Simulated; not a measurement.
Ti2CN: convergence with k mesh

Input of the first run (k mesh 3 × 3 × 3); the others differ in this setting and in those tied to it:

File input.yaml:

```yaml
crystal:
  lattice:
    - [1.5136240179, 0.8738912342, 4.9555283065]
    - [-1.5136240179, 0.8738912342, 4.9555283065]
    - [0.0, -1.7477824684, 4.9555283065]
  atoms:
    - { symbol: Ti, position: [0.23306, 0.274659, 0.236569] }
    - { symbol: Ti, position: [0.745145, 0.735938, 0.758745] }
    - { symbol: "N", position: [0.517149, 0.488506, 0.494781] }
    - { symbol: C, position: [-0.006933, 0.009683, 0.010284] }
hamiltonian:
  xc: r2scan
  pseudopotentials: { kind: paw }
kpoints:
  mp_grid: { grid: [3, 3, 3] }
scf:
  occupations: { method: fermi_dirac, width: 0.05 }
output:
  forces: true
  stress: true
  eigenvalues: true
```

Potentials or basis: built-in PAW.

Run with:

```bash
$ dft run input.yaml --threads 2 --pin off --max-ram 5632MiB --backend cpu --events-out ev --progress --plain --runs-dir out
```

The cell isn't the ideal one: atoms moved at random, drawn with an rms of 0.05 Å.

The cell comes from a database or a generator and needn't be the stable form of this composition.

Hardware: 2 threads of Arm Neoverse V2, on a shared host.

| k mesh | energy less the tightest run, at zero smearing (meV/atom) | pressure (GPa) | largest force (eV/Å) | SCF cycles | CPU time (s) | peak memory (GiB) |
| --- | --- | --- | --- | --- | --- | --- |
| 3 × 3 × 3 | 3.87 | 0.93 | 1.378 | 10 | 5.8 | 0.39 |
| 4 × 4 × 4 | -6.76 | 0.49 | 1.703 | 10 | 8.5 | 0.43 |
| 5 × 5 × 5 | 5.63 | 0.74 | 1.678 | 9 | 12 | 0.46 |
| 6 × 6 × 6 | 2.74 | 0.71 | 1.650 | 8 | 18 | 0.5 |
| 7 × 7 × 7 | -1.56 | 0.57 | 1.658 | 9 | 27 | 0.56 |
| 9 × 9 × 9 | 1.19 | 0.64 | 1.689 | 8 | 53 | 0.73 |
| 12 × 12 × 12 | -0.41 | 0.61 | 1.685 | 8 | 120 | 1.2 |
| 14 × 14 × 14 | 0.40 | 0.63 | 1.689 | 8 | 190 | 1.6 |
| 17 × 17 × 17 | 0.00 | 0.62 | 1.688 | 8 | 350 | 2.5 |

Against the tightest run, the energy stays within 1 meV/atom from 12 × 12 × 12 on; the pressure stays within 0.1 GPa from 6 × 6 × 6 on; the largest force stays within 0.005 eV/Å from 9 × 9 × 9 on. Meshes of other sizes hit other points, so gaps and Fermi surfaces needn't settle smoothly. The tightest run that finished is the yardstick and may itself not be fully converged.

Caveat, for the tightest run too: the PAW data sets come from PBE, with cores solved anew for the run's functional, which leaves a small shift of forces and pressure.
